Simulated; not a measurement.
## Choice of functional: Y

```xyz
1
Lattice="0.0000 2.4850 2.4850 2.4850 0.0000 2.4850 2.4850 2.4850 0.0000" Properties=species:S:1:pos:R:3 pbc="T T T"
Y     0.0000    0.0000    0.0000
```

The cell is COD entry 1534898, as deposited and not checked against the literature; nothing was relaxed.

One fixed cell is solved with several functionals by full-potential LAPW, scalar-relativistically. A positive pressure means that the functional wants a larger cell.

Numerical set-up: a Γ-centred 13×13×13 k mesh, Fermi–Dirac smearing of 0.05 eV, basis error target 1 meV/atom, no spin polarisation.

| setting | P (GPa) | lowest level at Γ above −25 eV, from the valence-band top or, without a gap, the Fermi level (eV) |
| --- | --- | --- |
| PBE | 2.40 | -22.16 |
| LDA | -1.74 | -22.09 |
| PBEsol | 0.20 | -22.09 |
| r²SCAN | 3.31 | -23.03 |

Run times: 4 timed runs behind this took 4.2 to 5.2 s of wall time each, on one thread of Arm Neoverse V2 (where recorded). Some hosts were shared, so the times are rough. The program was a development build.
